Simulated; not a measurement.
Method: DFT PBE, scalar-relativistic, plane waves, PAW. Settings: cutoff 420 eV, Γ-centred meshes spaced at most about 0.3 Å⁻¹, and about 0.25 Å⁻¹ or finer for metals (2π included), Gaussian smearing. No spin polarisation in the final relaxations.

Temperature and zero-point effects are left out. Lower structures may exist.

Task: Which of these relaxed structures of Ti2O is the lowest in energy?
A.

```
Ti O
1.0
     0.00000    2.62828    2.62828
     2.62828    0.00000    2.62828
     2.62828    2.62828    0.00000
Ti O
2 1
Cartesian
  1.3141 1.3141 1.3141
  3.9424 3.9424 3.9424
  2.6283 2.6283 2.6283
```

B.

```
Ti O
1.0
     2.97898    0.00000    0.00000
    -1.48949    2.57987    0.00000
     0.00000    0.00000    4.80529
Ti O
2 1
Direct
  0.66667 0.33333 0.26617
  0.33333 0.66667 0.73383
  0.00000 0.00000 0.00000
```

C.

```
Ti O
1.0
     2.17662    1.25667    2.39555
    -2.17662    1.25667    2.39555
     0.00000   -2.51335    2.39555
Ti O
2 1
Direct
  0.73570 0.73570 0.73570
  0.26430 0.26430 0.26430
  0.00000 0.00000 0.00000
```

Result: B. It has the anti-cadmium iodide type, space group P-3m1 (No. 164); the next, C, with space group R-3m (No. 166), lies 0.68 eV/atom higher. Counting O atoms around Ti (those within 1.25 times the shortest such distance or 1.15 times the sum of covalent radii; a plus sign parts nearer from farther groups), the lowest has Ti 3 and the next has Ti 1+3.

The P-3m1 cell at 12.3 Å³/atom was relaxed from a cell as deposited in COD. With atoms moved at random, P-3m1 came back. Other cells relaxed within their symmetry can be saddle points. Some candidate types were left out of the draw beforehand, so a known form may be missing.

Cost: 3 of the runs behind this (PBE cell relaxation; inputs of 3 atoms) needed 30 to 84 s of wall time each, on one thread of AMD EPYC 7R43 (Zen 3). Launch command: `dft run input.yaml --threads 1 --pin off --max-ram 2560MiB --backend cpu --events-out ev --progress --plain --runs-dir out`. The hosts were shared with other jobs. The program was a development build.
